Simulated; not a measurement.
LuF3 with kpoints.mp_grid.grid, scf.max_iter changed

All numbers are calculated (PBE, no spin polarisation, no spin-orbit coupling; PAW set soft_2, 420 eV, k-mesh 2×2×2), not measured. These are the settings of the reference run.

Cell:

```
cell
1.0
     3.9257   -6.7996    0.0000
    -7.8515    0.0000    0.0000
     0.0000    0.0000   -8.6177
F Lu
24 8
Direct
  0.1667 0.3333 0.1976
  0.1667 0.3333 0.6976
  0.6667 0.3333 0.1976
  0.6667 0.3333 0.6976
  0.1667 0.8333 0.1976
  0.1667 0.8333 0.6976
  0.6667 0.8333 0.1976
  0.6667 0.8333 0.6976
  0.3333 0.1667 0.3024
  0.3333 0.1667 0.8024
  0.8333 0.1667 0.3024
  0.8333 0.1667 0.8024
  0.3333 0.6667 0.3024
  0.3333 0.6667 0.8024
  0.8333 0.6667 0.3024
  0.8333 0.6667 0.8024
  0.5000 0.5000 0.5000
  0.5000 0.5000 0.0000
  0.0000 0.5000 0.5000
  0.0000 0.5000 0.0000
  0.5000 0.0000 0.5000
  0.5000 0.0000 0.0000
  0.0000 0.0000 0.5000
  0.0000 0.0000 0.0000
  0.5000 0.5000 0.2500
  0.5000 0.5000 0.7500
  0.0000 0.5000 0.2500
  0.0000 0.5000 0.7500
  0.5000 0.0000 0.2500
  0.5000 0.0000 0.7500
  0.0000 0.0000 0.2500
  0.0000 0.0000 0.7500
```

The reference run of this cell is solved again as a single point with these keys changed:

| key | reference run | changed run |
| --- | --- | --- |
| kpoints.mp_grid.grid | [2, 2, 2] | [2, 3, 3] |
| scf.max_iter | not typed | 60 |

How far do the results move?



| quantity | reference run | changed run |
| --- | --- | --- |
| energy, changed less reference (meV an atom) | 0 | -0.2 |
| pressure (GPa) | 0.0 | 0.0 |
| largest force (eV/Å) | 0.00 | 0.00 |
| gap on the mesh (eV) | 6.85 | 6.79 |

The results hardly move, so the changed setting does no harm here. It took 9 iterations. A gap taken on a mesh is an upper bound, since the band edges can lie between its points.

Caveats: a single point, atoms not relaxed again; semilocal functionals make gaps too small and can close them.

Time and hardware: 6 timed runs behind this took 1.9 to 35 s of wall time each (median 5.7 s), on 8 threads of Arm Neoverse V1. Of these: PBE cell relaxation (2 runs, 4 atoms), 2.5 to 3.7 s each; PBE single point (32 atoms), 7.8 s; PBE phonon run, 35 s. Launch command: `dft run input.yaml --threads 8 --pin off --max-ram 14336MiB --backend cpu --events-out ev --progress --plain --runs-dir out`. This isn't a like-for-like benchmark. The hosts were shared, and the program was a development build.
